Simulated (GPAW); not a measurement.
The system is Nb3Ru.

```
CELL_PARAMETERS angstrom
0.00000 3.23185 3.23185
3.23185 0.00000 3.23185
3.23185 3.23185 0.00000
ATOMIC_POSITIONS crystal
Ru 0.00000 0.00000 0.00000
Nb 0.50000 0.50000 0.50000
Nb 0.75000 0.75000 0.75000
Nb 0.25000 0.25000 0.25000
```

The cell comes from a database or a generator and needn't be the stable form of this composition.

| Quantity | Value |
| --- | --- |
| Program | GPAW 26.7.0 |
| Task | relaxation of cell and atoms |
| Functional | PBEsol |
| Potentials or basis | PAW data sets generated in the run's folder for this functional |
| Cutoff | 600 eV |
| Basis | pw |
| k mesh | 6 × 6 × 6 |
| Occupations | fermi-dirac, width 0.05 eV |
| Spin | no spin polarisation |

At the start: pressure -8.5 GPa; volume 16.88 Å³/atom.

Task: How do energy, volume and symmetry change on relaxing?

Result: Over 4 steps the energy falls by 18.4 meV/atom and the volume is 16.19 Å³/atom (-4.1 %); space group Fm-3m (No. 225, to 0.05 Å).

Step by step:
| step | energy change (eV) | largest force (eV/Å) | pressure (GPa) | volume (Å³) |
| --- | --- | --- | --- | --- |
| 1 | 0.0000 | 0.0000 | -8.51 | 67.51 |
| 2 | -0.0302 | 0.0000 | -6.67 | 66.87 |
| 3 | -0.0736 | 0.0000 | 0.32 | 64.68 |
| 4 | -0.0737 | 0.0000 | -0.01 | 64.77 |

Final structure:
```
Ru Nb
1.0
     0.00000    3.18756    3.18756
     3.18756    0.00000    3.18756
     3.18756    3.18756    0.00000
Ru Nb
1 3
Direct
  0.00000 0.00000 0.00000
  0.50000 0.50000 0.50000
  0.75000 0.75000 0.75000
  0.25000 0.25000 0.25000
```

Caveat: the real-space grid changes only in steps as the cell moves.

Cost: the PBEsol cell relaxation behind this (4 atoms in its input) took 80 s of wall time on one thread of AMD EPYC 9R45 (Zen 5). The host was shared with other jobs.
